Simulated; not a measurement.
GaN (F-43m), random displacements

Computed with an electronic-structure code, DFT LDA, scalar-relativistic, plane waves, PAW. Settings: plane waves to 420 eV, k-mesh 6×6×6 (Γ-centred), Gaussian smearing 0.05 eV. No spin polarisation. Energies are free energies at this smearing, counted from the undisturbed cell; pressure is positive in compression.

The undisturbed cell (as given, not relaxed at this level; this zinc-blende form isn't the usual structure):

```xyz
8
Lattice="4.5070 0.0000 0.0000 0.0000 -4.5070 0.0000 0.0000 0.0000 -4.5070" Properties=species:S:1:pos:R:3 pbc="T T T"
Ga    0.0000   -2.2535   -2.2535
Ga    2.2535    0.0000   -2.2535
Ga    2.2535   -2.2535    0.0000
Ga    0.0000    0.0000    0.0000
N     3.3803   -3.3803   -3.3803
N     1.1268   -1.1268   -3.3803
N     1.1268   -3.3803   -1.1268
N     3.3803   -1.1268   -1.1268
```

The atoms are displaced (Å, in the unstrained cell):

| atom | ux | uy | uz |
| --- | --- | --- | --- |
| Ga1 | -0.129 | 0.168 | 0.096 |
| Ga2 | 0.072 | 0.056 | -0.123 |
| Ga3 | 0.060 | 0.135 | -0.028 |
| Ga4 | 0.016 | -0.008 | 0.002 |
| N5 | 0.056 | -0.182 | -0.026 |
| N6 | -0.005 | 0.106 | -0.001 |
| N7 | -0.054 | -0.185 | 0.178 |
| N8 | -0.016 | -0.090 | -0.097 |

Strain (Voigt, engineering shear): (0.0844, 0.0288, 0.0056, -0.0032, 0.0208, 0.0786).

Problem. What are the energy change, the stress and the forces?

Solution. ΔE = 480.1 meV/atom; stress (xx, yy, zz, yz, xz, xy; compression positive) (-13.99, -11.55, -7.22, 4.20, -8.94, -10.89) GPa; gap on the mesh 0.42 eV.
```csv
atom,Fx (eV/Å),Fy,Fz
Ga1,5.96,-5.23,-3.98
Ga2,-2.20,-0.26,1.58
Ga3,-1.34,-1.95,0.74
Ga4,0.23,-0.69,-0.15
N5,-1.18,3.04,0.38
N6,0.55,-1.65,0.52
N7,1.94,2.81,-2.88
N8,-3.95,3.93,3.80
```

Cost: 1 run of about 0.95 core-minutes, on Arm Neoverse V1 (shared hosts).